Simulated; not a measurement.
**CaCu5 under strain**

Computed with an electronic-structure code, DFT PBE, scalar-relativistic, plane waves, PAW. Run with 420 eV cutoff, 12×12×10 k-mesh, Gaussian smearing of 0.10 eV, no spin polarisation.

Starting point, cell and atoms relaxed:

```
Ca Cu
1.0
     5.11830    0.00000    0.00000
    -2.55915    4.43257    0.00000
     0.00000    0.00000    4.05319
Ca Cu
1 5
Direct
  0.00000 0.00000 0.00000
  0.33333 0.66667 0.00000
  0.66667 0.33333 0.00000
  0.50000 0.00000 0.50000
  0.50000 0.50000 0.50000
  0.00000 0.50000 0.50000
```

Deformation: biaxial strain in the a-b plane, with the length and tilt of c and the atoms relaxed, all within the symmetry that the strain leaves. Energies are extrapolated to zero smearing.

```
strain (%)  ΔE (meV/atom) a (Å) b (Å) c (Å)
      -3.0           12.8  4.965  4.965  4.148
      -2.0            5.3  5.016  5.016  4.119
      -1.0            1.3  5.067  5.067  4.087
      +0.0            0.0  5.118  5.118  4.053
      +1.0            1.2  5.169  5.169  4.023
      +2.0            5.2  5.221  5.221  3.997
```

(1) What stiffness (1/V) d²E/dε² at zero strain does a cubic fit over all points give?

(2) How does the free axis c answer a small strain?

## Answers

(1) A cubic fit gives (1/V) d²E/dε² = 281 GPa at zero strain (twice the biaxial modulus).

(2) Between the innermost points its strain is -0.79 times the applied one.

Cost: 6 runs of about 16 core-minutes in all, on AMD EPYC 7R43 (Zen 3) (shared hosts).